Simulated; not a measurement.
## Stability checks on a candidate for TiRu

It was relaxed at this level from a cell as deposited in COD.

The calculation used an electronic-structure code, DFT PBE, scalar-relativistic, plane waves, PAW. Settings of the last relaxation (2-atom cell): 420 eV, 18×18×18 k points, Gaussian smearing of 0.10 eV, no spin polarisation.

```cif
data_structure
_symmetry_space_group_name_H-M 'P 1'
_symmetry_Int_Tables_number 1
_cell_length_a 3.0813
_cell_length_b 3.0813
_cell_length_c 3.0813
_cell_angle_alpha 90.000
_cell_angle_beta 90.000
_cell_angle_gamma 90.000
_cell_volume 29.25
loop_
_atom_site_label
_atom_site_type_symbol
_atom_site_fract_x
_atom_site_fract_y
_atom_site_fract_z
_atom_site_occupancy
Ti1 Ti 0.50000 0.50000 0.50000 1
Ru1 Ru 0.00000 0.00000 0.00000 1
```

Formation energies are uncorrected and refer to the elements' standard structures at the same level.

Question: These tests were run: energy against the elements; random kick, then relaxation without symmetry; phonons at Γ; elastic tensor. What do they show?

Answer:

```tsv
test	result
energy against the elements	−0.75 eV/atom
random kick, then relaxation without symmetry	returns
phonons at Γ	lowest optical mode 216 cm⁻¹
elastic tensor	least eigenvalue 86 GPa
```

It fails none of these tests. Competing phases weren't compared here. Phonons away from Γ weren't computed.

The kick test ran on a coarse mesh. The run for the phonons used a 20×20×20 k mesh and Fermi–Dirac smearing of 0.15 eV. The run for the elastic tensor used a 20×20×20 k mesh and Fermi–Dirac smearing of 0.15 eV.

Wall time of the runs, where recorded: PBE single point (2 runs, 2 atoms), 2.2 to 4.8 s each; PBE cell relaxation (2 atoms), 52 s; PBE phonon run, 3 min; PBE elastic-constant run (2 atoms), 5.5 min. They ran on one thread of AMD EPYC (Zen 3). Launch command: `dft run input.yaml --threads 1 --pin off --max-ram 2560MiB --backend cpu --events-out ev --progress --plain --runs-dir out`. Each time covers all that its run computed. The hosts were shared, so the times are rough. The program was a development build.
